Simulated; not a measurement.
All cells below were computed with r2SCAN (plane-wave PAW, no spin polarisation, atoms fixed as given).

**Question.** Rank them by band gap on the k mesh, smallest first (a metal counts as zero).
A.
SnSe (500 eV, 6×3×6 mesh on the cell that ran, as a rule the primitive one, fermi-dirac 0.056 eV)
```
Sn Se
1.0
     4.68557    0.00000    0.00000
     0.00000   11.52225    0.00000
     0.00000    0.00000    4.09988
Sn Se
4 4
Direct
  0.11100 0.12100 0.25000
  0.88900 0.87900 0.75000
  0.61100 0.37900 0.75000
  0.38900 0.62100 0.25000
  0.50000 0.85400 0.25000
  0.50000 0.14600 0.75000
  0.00000 0.64600 0.75000
  0.00000 0.35400 0.25000
```
B.
Ba2CuTeO6 (500 eV, 6×6×6 mesh on the cell that ran, as a rule the primitive one, fermi-dirac 0.1 eV)
```
Cu O Te Ba
1.0
    -2.77516    2.77516    4.29040
     2.77516   -2.77516    4.29040
     2.77516    2.77516   -4.29040
Cu O Te Ba
1 6 1 2
Direct
  0.00000 0.00000 0.00000
  0.24400 0.26300 0.50700
  0.26300 0.75600 0.01900
  0.75600 0.73700 0.49300
  0.73700 0.24400 0.98100
  0.28100 0.28100 0.00000
  0.71900 0.71900 0.00000
  0.50000 0.50000 0.00000
  0.75000 0.25000 0.50000
  0.25000 0.75000 0.50000
```
C.
RbBr (500 eV, 7×7×7 mesh on the cell that ran, as a rule the primitive one, fermi-dirac 0.1 eV)
```cif
data_structure
_symmetry_space_group_name_H-M 'Fm-3m'
_symmetry_Int_Tables_number 225
_cell_length_a 6.7221
_cell_length_b 6.7221
_cell_length_c 6.7221
_cell_angle_alpha 90.000
_cell_angle_beta 90.000
_cell_angle_gamma 90.000
_cell_volume 303.75
loop_
_atom_site_label
_atom_site_type_symbol
_atom_site_symmetry_multiplicity
_atom_site_Wyckoff_symbol
_atom_site_fract_x
_atom_site_fract_y
_atom_site_fract_z
_atom_site_occupancy
Rb1 Rb 4 a 0.00000 0.00000 0.00000 1
Br1 Br 4 b 0.50000 0.00000 0.00000 1
```

**Answer.** B (metal), A (0.96 eV), C (5.13 eV).

Origins: SnSe, a known structure type with other elements, at an estimated volume; Ba2CuTeO6, a database entry at a rescaled volume; RbBr, a known structure type with other elements, at an estimated volume. Caveats for one or more cells: no spin-orbit coupling, which can shift this gap by tenths of an eV; many states at the Fermi level without spin polarisation, so a magnetic state may lie lower.

Run times: 3 timed runs behind this (inputs of 2 to 10 atoms) needed 18 s to 2.5 min of wall time each, on one thread of Intel Xeon 6975P-C (Granite Rapids) or Intel Xeon Platinum 8375C (Ice Lake), where recorded. Some hosts were shared, and the program was a development build.
